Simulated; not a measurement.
# W2C: the cost of one run

Program: an electronic-structure code. Level of theory: DFT PBE, scalar-relativistic, plane waves, PAW. These are calculated values, not measurements.

1 further run of the same task is left out (it didn't finish).

## 1. The starting structure

It takes space group P-3m1 (No. 164, trigonal). Conventional cell: a = 3.070 Å, b = 3.070 Å, c = 4.678 Å, α = 90.00°, β = 90.00°, γ = 120.00°. W (site symmetry 3m) is surrounded by 3 C at 2.13 Å. Around C (site symmetry -3m) lie 6 W at 2.13 Å.

Structure file:

```cif
data_structure
_symmetry_space_group_name_H-M 'P-3m1'
_symmetry_Int_Tables_number 164
_cell_length_a 3.0700
_cell_length_b 3.0700
_cell_length_c 4.6784
_cell_angle_alpha 90.000
_cell_angle_beta 90.000
_cell_angle_gamma 120.000
_cell_volume 38.19
loop_
_atom_site_label
_atom_site_type_symbol
_atom_site_symmetry_multiplicity
_atom_site_Wyckoff_symbol
_atom_site_fract_x
_atom_site_fract_y
_atom_site_fract_z
_atom_site_occupancy
W1 W 2 d 0.33333 0.66667 0.74633 1
C1 C 1 a 0.00000 0.00000 0.00000 1
```

The structure comes from the Materials Project (structure only).

## 2. A change within the space group

The change: strain xx, yy, zz, yz, xz, xy = +0.5, +0.5, -5.5, +0.0, +0.0, +0.0 %; atoms moved by 0.06 Å root mean square, at most 0.07 Å.

The input, input.yaml:

```yaml
crystal:
  lattice:
    - [3.0860712803, 0.0, 0.0]
    - [-1.5430356401, 2.6726161265, 0.0]
    - [0.0, 0.0, 4.4221437142]
  atoms:
    - { symbol: W, position: [0.33333333, 0.66666667, 0.7306238667] }
    - { symbol: W, position: [0.66666667, 0.33333333, 0.2693761333] }
    - { symbol: C, position: [0.0, 0.0, 0.0] }
basis:
  ecutwfc: 420
kpoints:
  mp_grid: { grid: [15, 15, 10] }
hamiltonian:
  xc: pbe
scf:
  occupations: { method: gaussian, width: 0.1 }
output:
  forces: true
  stress: true
  eigenvalues: true
```

Launch:

```sh
$ dft run input.yaml --threads 1 --pin off --max-ram 1331MiB --backend cpu --events-out ev --progress --plain --runs-dir out
```

What time and memory should one allow on 1 thread of an x86-64 CPU, shared host?

About 21 s, with a peak of 0.5 GiB.
